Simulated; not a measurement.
Relaxing LiBi

These are results of DFT PBEsol, scalar-relativistic, plane waves, PAW, not measurements. Settings: 420 eV cutoff, 14×14×12 k-mesh, Gaussian smearing of 0.10 eV, no spin polarisation.

What was changed: relaxed at 10 GPa.

Spin–orbit coupling is left out, which can shift energies with elements as heavy as these.

Other phases may be more stable at this pressure.

Input:

```yaml
crystal:
  lattice:
    - [3.1937890208, 0.0, 0.0]
    - [0.0, 3.1937890208, 0.0]
    - [0.0, 0.0, 3.7356706781]
  atoms:
    - { symbol: Li, position: [0.5, 0.5, 0.5] }
    - { symbol: Bi, position: [0.0, 0.0, 0.0] }
basis:
  ecutwfc: 420
kpoints:
  mp_grid: { grid: [14, 14, 12] }
hamiltonian:
  xc: pbesol
scf:
  occupations: { method: gaussian, width: 0.1 }
output:
  forces: true
  stress: true
  eigenvalues: true
relax:
  adjacent_minimum: "off"
  f_tol: 0.008
  max_steps: 50
  cell: { stress_tol: 0.08, p_target: 10.0 }
```

F is the free energy. Steps run on the plane waves of an earlier cell, but the last one, and at times one on the way, on a freshly chosen basis, so a repeated geometry can differ a little in energy. The relaxation lowers the enthalpy F + PV at the target pressure, so F itself can rise.

Steps:

```csv
step,F − F(1) (eV),largest force component (eV/Å),V (Å³/atom),P (GPa)
1,0.0000,0.000,19.052,10.82
2,-0.0682,0.000,19.620,8.51
3,-0.0265,0.000,19.257,9.97
4,-0.0283,0.000,19.270,9.95
5,-0.0371,0.000,19.339,9.91
6,-0.0312,0.000,19.290,9.99
7,-0.0312,0.000,19.290,9.99
```

Relaxed structure:

```xyz
2
Lattice="3.1898 0.0000 0.0000 0.0000 3.1898 0.0000 0.0000 0.0000 3.7916" Properties=species:S:1:pos:R:3 pbc="T T T"
Li    1.5949    1.5949    1.8958
Bi    0.0000    0.0000    0.0000
```

The structure is tetragonal, space group P4/mmm (No. 123). The conventional cell has a = 3.190 Å, b = 3.190 Å, c = 3.792 Å, α = 90.00°, β = 90.00°, γ = 90.00°. Li (site symmetry 4/mmm) is surrounded by 8 Bi at 2.95 Å and 4 Li at 3.19 Å. Around Bi (site symmetry 4/mmm) lie 8 Li at 2.95 Å and 4 Bi at 3.19 Å.

The run converged. The run took roughly 50 core-seconds.